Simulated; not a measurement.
TaSiGe: what symmetry allows forces and stress to be

```
CELL_PARAMETERS angstrom
4.60534 0.00000 0.00717
-2.30267 4.39031 -0.00358
0.00978 0.00000 6.34463
ATOMIC_POSITIONS crystal
Ta 0.31578 0.16190 0.50532
Ta 0.84612 0.16190 0.16135
Ta 0.81525 0.63051 0.83333
Si 0.99734 0.50827 0.49800
Si 0.51092 0.50827 0.16867
Si 0.48939 0.97877 0.83333
Ge 0.66435 0.83904 0.48525
Ge 0.17470 0.83904 0.18142
Ge 0.18615 0.37230 0.83333
```

The calculation used DFT PBE, scalar-relativistic, plane waves, PAW.

Cutoff 420 eV; k points 9×9×6 on the computed 9-atom cell (Γ-centred); Gaussian smearing, width 0.10 eV; no spin polarisation.

This distorted cell has space group C2, with 2 operations.

Without a calculation: in which directions can each atom feel a force?

A force must be left unchanged by every operation that keeps its atom in place, so it lies in the space that those operations leave fixed. Atoms that the group maps onto each other feel forces of one size.
```
atom site symmetry operations at the site equivalent to atom allowed force (Cartesian)
 Ta1              1                       1                   1              any direction
 Ta2              1                       1                   1              any direction
 Ta3              2                       2                   3   along (0.00, 1.00, 0.00)
 Si4              1                       1                   4              any direction
 Si5              1                       1                   4              any direction
 Si6              2                       2                   6   along (0.00, 1.00, 0.00)
 Ge7              1                       1                   7              any direction
 Ge8              1                       1                   7              any direction
 Ge9              2                       2                   9   along (0.00, 1.00, 0.00)
```

That leaves 12 independent force components of 27, tied by 1 condition that the forces sum to zero, so 11 remain. A relaxation in this cell that keeps the symmetry moves the atoms in these directions alone.

And the stress tensor?

It must be invariant under the point group, which leaves 4 independent components: yz, xy vanish.

Do the computed values obey this?

Yes. Forces (eV/Å):
```
Ta1  1.495  0.721 -0.628
Ta2 -1.495  0.721  0.628
Ta3  0.000  2.291  0.000
Si4  0.459 -0.651 -0.542
Si5 -0.459 -0.651  0.542
Si6  0.000 -0.299  0.000
Ge7 -0.417 -0.737  1.794
Ge8  0.417 -0.737 -1.794
Ge9  0.000 -0.657  0.000
```

Stress (GPa, compression positive, xx yy zz yz xz xy): 29.69 3.50 32.95 0.00 -3.42 0.00. The program imposes the same operations on density, forces and stress, so this confirms the analysis and is no independent test of the calculation.

Spin–orbit coupling is left out, which can shift energies with elements as heavy as these.

Time and hardware: the PBE single point behind this (9 atoms in its input) took 40 s of wall time on 2 threads (processor not recorded). The program was a development build.
